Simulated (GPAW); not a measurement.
Crystal: TiSe2.

```
Se Ti
1.0
     3.53600    0.00000    0.00000
    -1.76800    3.06227    0.00000
     0.00000    0.00000    6.00400
Se Ti
2 1
Direct
  0.66667 0.33333 0.74480
  0.33333 0.66667 0.25520
  0.00000 0.00000 0.00000
```

```yaml
Program: GPAW 26.7.0
Task: relaxation of cell and atoms
Functional: PBEint
Potentials_or_basis: PAW data sets generated in the run's folder for this functional
Cutoff: 600 eV
Basis: pw
k_mesh: 6 × 6 × 3
Occupations: fermi-dirac, width 0.05 eV
Spin: no spin polarisation
```

At the start: pressure -1.2 GPa; volume 21.67 Å³/atom.

Where does the relaxation end?

Over 10 steps the energy falls by 3.5 meV/atom and the volume is 21.39 Å³/atom (-1.3 %); space group P-3m1 (No. 164, to 0.05 Å).

The path:
```
step  energy change (eV)  largest force (eV/Å)  pressure (GPa)  volume (Å³)
   1              0.0000                0.0093           -1.19        65.01
   2             -0.0017                0.0233           -1.01        64.86
   3             -0.0076                0.1122            0.44        63.62
   4             -0.0082                0.0882            0.39        63.59
   5             -0.0093                0.0099            0.05        63.61
   6             -0.0093                0.0102            0.04        63.62
   7             -0.0095                0.0114           -0.03        63.76
   8             -0.0100                0.0101           -0.08        63.92
   9             -0.0104                0.0057           -0.08        64.09
  10             -0.0106                0.0015           -0.04        64.16
```

Final structure:
```
CELL_PARAMETERS angstrom
3.48847 0.00000 0.00000
-1.74424 3.02110 0.00000
0.00000 0.00000 6.08762
ATOMIC_POSITIONS crystal
Se 0.66667 0.33333 0.74497
Se 0.33333 0.66667 0.25503
Ti 0.00000 0.00000 0.00000
```

Caveat: the real-space grid changes only in steps as the cell moves.

Time and hardware: the PBEint cell relaxation behind this (3 atoms in its input) took 78 s on one thread of Intel Xeon 6975P-C (Granite Rapids). The host was shared, so the time is rough.
